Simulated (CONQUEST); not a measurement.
## GaHO2: equation of state with PBE

The system is GaHO2.

```
Ga O H
1.0
     2.96465    0.00000    0.00000
     0.00000    4.33356    0.00000
     0.00000    0.00000    4.90007
Ga O H
2 4 2
Direct
  0.00000 0.77525 0.00125
  0.50000 0.22475 0.50125
  0.50000 0.00880 0.85026
  0.00000 0.99120 0.35026
  0.50000 0.49504 0.14305
  0.00000 0.50496 0.64305
  0.00000 0.69493 0.51875
  0.50000 0.30507 0.01875
```

The cell comes from a database or a generator and needn't be the stable form of this composition.

```yaml
Program: CONQUEST 1.3
Task: equation of state
Functional: PBE
Potentials_or_basis: PseudoDojo NC PBE, DZP, grid of 32 × 48 × 60 points
k_mesh: 9 × 6 × 6
Occupations: fermi-dirac, width 0.05 eV
Spin: no spin polarisation
```

- Equilibrium volume: 8.28 Å³/atom
- Bulk modulus at fixed shape and positions: 183 GPa
- Pressure derivative of the bulk modulus: 4.7 (rough: it moves with the points fitted)

Energy against volume, from the lowest point:
```
volume (Å³/atom)  energy (meV/atom)
           7.397              66.45
           7.554              43.08
           7.712              25.24
           7.869              12.48
           8.027               4.45
           8.184               0.47
           8.341               0.00
```

All runs of the series together: 34 min on 1 thread of Intel(R) Xeon(R) Platinum 8488C (Sapphire Rapids) (shared host).

Caveat: the DZP basis gives volumes some 2 % larger than converged bases do, and moduli off by several per cent; the cell was scaled at fixed shape and fractional positions, which overstates the stiffness of a crystal with free parameters, most of all of layers and chains; the basis of atomic orbitals isn't converged, which shifts pressures, moduli and gaps.
